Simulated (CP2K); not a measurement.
InAs, 4 atoms in the cell. Symmetry: P6_3mc, No. 186, hexagonal system. Conventional cell: a = 4.311 Å, b = 4.311 Å, c = 7.089 Å, α = 90.00°, β = 90.00°, γ = 120.00°. In (site symmetry 3m) has 4 As at 2.64 to 2.65 Å as nearest neighbours. As (site symmetry 3m) has 4 In at 2.64 to 2.65 Å as nearest neighbours. Measurements of this composition are mostly on another form, of space group No. 216.

* Program: CP2K 2026.2
* Task: single point
* Functional: PBE
* Potentials or basis: POTENTIAL_UZH In GTH-PBE-q13, As GTH-PBE-q5; TZVP-MOLOPT-PBE-GTH basis
* Density cutoff: 6123 eV
* k mesh: 7 × 7 × 4
* Occupations: gaussian, width 0.017 eV
* Spin: no spin polarisation
* SCF solver: diagonalisation with k points
* Quickstep method: GPW
* EPS_DEFAULT: 1.0E-10
* EPS_SCF: 1.0E-6
* MAX_SCF: 100
* SCF_GUESS: ATOMIC
* k points reduced by the point group: yes
* Mesh centred on Gamma: yes
* CHOLESKY: OFF
* EPS_EIGVAL: 1.0E-7
* MIXING METHOD: BROYDEN_MIXING
* MIXING ALPHA: 0.4
* NBUFFER: 8
* NGRIDS: 5
* Basis sets: In TZVP-MOLOPT-PBE-GTH-q13, As TZVP-MOLOPT-PBE-GTH-q5
* Potentials: In GTH-PBE-q13 of POTENTIAL_UZH, As GTH-PBE-q5 of POTENTIAL_UZH
* ADDED_MOS: [14]
* REL_CUTOFF (Ry): 60 Ry
* MIXING BETA (1/bohr): 1.5 1/bohr
* CUTOFF of the grids: 450 Ry

Potentials or basis: POTENTIAL_UZH In GTH-PBE-q13, As GTH-PBE-q5; TZVP-MOLOPT-PBE-GTH basis.

Launch:

```sh
$ OMP_NUM_THREADS=1 cp2k.psmp -i inas_scf.inp -o inas_scf.out
```

Hardware: 1 thread of Arm Neoverse V2, on a shared host.

Task: Estimate the wall time of this run.

Result: Run time: 75 s on 1 thread of Arm Neoverse V2, with other jobs on the host, peak memory 0.51 GiB. Counts: scf iterations 18, k points 24, basis 102, bands 32, force evaluations 1.
